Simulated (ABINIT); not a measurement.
Ag2S, 3 atoms in the cell. It takes space group Fm-3m (No. 225, cubic). Conventional cell: a = 6.248 Å, b = 6.248 Å, c = 6.248 Å, α = 90.00°, β = 90.00°, γ = 90.00°. Ag (site symmetry -43m) has 4 S at 2.71 Å as nearest neighbours. Around S (site symmetry m-3m) lie 8 Ag at 2.71 Å. The cell is a database's computed one.

| Property | Result |
| --- | --- |
| Program | ABINIT 10.8.3 (patched build) |
| Task | single point |
| Functional | PBEsol |
| Potentials or basis | JTH PAW PBE v2.0 |
| Cutoff | 544 eV |
| k mesh | 6 × 6 × 6 |
| Occupations | fermi-dirac, width 0.05 eV |
| Spin | no spin polarisation |
| Fine-grid cutoff | 1088.46 eV |
| Exchange and correlation inside the PAW spheres | full angular mesh (pawxcdev 0, this build's default; the released program takes 1) |

Potentials or basis: JTH PAW PBE v2.0.

Command:

```sh
$ abinit run.abi > log 2>&1
```

Hardware: 1 thread of Arm Neoverse V1 (shared host).

Q: How long does it take, and how much memory?

A: Wall time 27 s on 1 thread of Arm Neoverse V1 (shared host), peak memory 0.13 GiB. Counts: scf iterations 11, mpi ranks 1, k points 16, bands 18, plane waves 1776.
